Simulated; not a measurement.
CsCl, DFT, LDA, all-electron LAPW, scalar-relativistic, run on 1 thread of Arm Neoverse V2 on a shared host.

The cell is COD entry 9008620, as deposited and not checked against the literature; nothing was relaxed. The listed cell was then made from it by scaling, straining or moving an atom.

Command: `dft run input.yaml --threads 1 --pin off --max-ram 3072MiB --backend cpu --events-out ev --progress --plain --runs-dir out`

```yaml
crystal:
  lattice:
    - [-0.0702, 3.4749, 3.4749]
    - [3.4749, -0.0702, 3.4749]
    - [3.4749, 3.4749, -0.0702]
  atoms:
    - { symbol: Cs, position: [0.0, 0.0, 0.0] }
    - { symbol: Cl, position: [0.5, 0.5, 0.5] }
kpoints:
  mp_grid: { grid: [6, 6, 6] }
  band_path:
    path:
      - [0.0, 0.0, 0.0]
      - [0.5, 0.5, 0.5]
      - [0.2551801333, 0.5, 0.7448198667]
      - [-0.2551801333, 0.2551801333, 0.5]
      - [0.0, 0.0, 0.5]
      - [0.0, 0.0, 0.0]
      - [-0.3775900666, 0.0, 0.3775900666]
      - [0.0, 0.3775900666, 0.6224099334]
      - [0.0, 0.5, 0.5]
    npoints: 5
scf:
  occupations: { method: fermi_dirac, width: 0.02 }
hamiltonian:
  xc: lda
  pseudopotentials: { kind: all_electron, lapw: { basis_error: 0.0005 } }
output:
  forces: true
  stress: true
  eigenvalues: true
```

(1) How large is the problem that the program sets up?

(2) About how long does it take, and how much memory does it use?

Results:

(1) 32 irreducible k-points, 271 plane waves at Γ, 24 bands.

(2) 8.3 s of wall time for 7 SCF iterations, with a peak of 0.27 GiB. Times on shared machines scatter by tens of per cent.
